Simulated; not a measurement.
The system is CoSn.

```
CELL_PARAMETERS angstrom
5.24604 0.00000 0.00000
-2.62302 4.54320 0.00000
0.00000 0.00000 4.18759
ATOMIC_POSITIONS crystal
Sn 0.00000 0.00000 0.00000
Sn 0.33333 0.66667 0.50000
Sn 0.66667 0.33333 0.50000
Co 0.50000 0.00000 0.00000
Co 0.50000 0.50000 0.00000
Co 0.00000 0.50000 0.00000
```

The cell is a database's computed one.

Base run:

```yaml
Program: an electronic-structure code
Functional: PBEsol
Potentials_or_basis: built-in PAW
Cutoff: "420 eV (not typed: the program's choice for these potentials)"
k_mesh: 5 × 5 × 6
Occupations: fermi-dirac, width 0.05 eV
Spin: collinear spin, ferromagnetic start
Starting_moments: "[0.0, 0.0, 0.0, 3.0, 3.0, 3.0] μB"
Fixed_moment: 9 μB
```

Its results: pressure 18.5 GPa; site moments Sn +0.29, +0.23; Co +2.26 μB.

Problem. After a change of settings the same cell gave: pressure 32.1 GPa; site moments Sn +0.45, +0.40; Co +2.71 μB. Which change was it?
A. fixed moment from 9 μB to 12 μB; moments at the start from [0.0, 0.0, 0.0, 3.0, 3.0, 3.0] to [0.0, 0.0, 0.0, 4.0, 4.0, 4.0]
B. fixed moment from 9 μB to 3 μB; moments at the start from [0.0, 0.0, 0.0, 3.0, 3.0, 3.0] to [0.0, 0.0, 0.0, 1.0, 1.0, 1.0]
C. fixed moment from 9 μB to 7.5 μB; moments at the start from [0.0, 0.0, 0.0, 3.0, 3.0, 3.0] to [0.0, 0.0, 0.0, 2.5, 2.5, 2.5]
D. fixed moment from 9 μB to 1.5 μB; moments at the start from [0.0, 0.0, 0.0, 3.0, 3.0, 3.0] to [0.0, 0.0, 0.0, 0.5, 0.5, 0.5]

Solution. A.

Caveats: the total moment is fixed, so each spin has its own Fermi level; the PAW data sets come from PBE, with cores solved anew for the run's functional, which leaves a small shift of forces and pressure; the thresholds are loose for stress; the pressure on the cell as given is tens of GPa (some runs).

Time and hardware: 7 timed runs behind this (PBEsol single point; inputs of 6 atoms) needed 11 to 19 s of wall time each (median 14 s), on 2 threads of Arm Neoverse V2. Launch command: `dft run input.yaml --threads 2 --pin off --max-ram 5632MiB --backend cpu --events-out ev --progress --plain --runs-dir out`. The hosts were shared with other jobs. The program was a development build.
